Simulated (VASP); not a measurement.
**In2Au under changes of volume**

One of the cells (23.365 Å³/atom); the others are scaled copies at fixed shape and fractional positions:

```
CELL_PARAMETERS angstrom
0.00000 3.27253 3.27253
3.27253 0.00000 3.27253
3.27253 3.27253 0.00000
ATOMIC_POSITIONS crystal
Au 0.00000 0.00000 0.00000
In 0.75000 0.75000 0.75000
In 0.25000 0.25000 0.25000
```

- Program: VASP 6.6.1
- Functional: PBEsol
- Potentials or basis: VASP PAW PBE potentials, release 64 (Au, In_d)
- Cutoff: 520 eV
- k mesh: 7 × 7 × 7
- Occupations: fermi-dirac, width 0.05 eV
- Spin: no spin polarisation

| volume (Å³/atom) | energy over the lowest point (meV/atom) | pressure (GPa) |
| --- | --- | --- |
| 21.532 | ? | ? |
| 21.990 | 19.75 | 4.8 |
| 22.448 | 8.75 | 3.0 |
| 23.365 | 0.00 | 0.2 |
| 23.823 | 0.68 | -1.0 |
| 24.281 | 4.50 | -2.1 |

What does the run at 21.532 Å³/atom give?

Energy over the lowest point 36.24 meV/atom; pressure 6.8 GPa.

Worked out: A Birch-Murnaghan fit of order 3 (a polynomial in V^(-2/3)) to the other rows has its minimum at 23.47 Å³/atom with B0 = V·E''(V) = 58 GPa and B' = 7.2. It gives 35.99 meV/atom at 21.532 Å³/atom, against the run's 36.24, and -dE/dV = 6.7 GPa, against 6.8.

Energies are extrapolated to zero smearing.

Caveats: the PAW data sets were made with another functional, which shifts forces and pressure a little.

Run times: 6 timed runs behind this (PBEsol equation of state; inputs of 3 atoms) took 15 to 17 s of wall time each (median 16 s), on one MPI rank of Intel Xeon 6975P-C (Granite Rapids). Launch command: `mpirun -np 1 vasp_std > vasp.out`. The hosts were shared with other jobs.
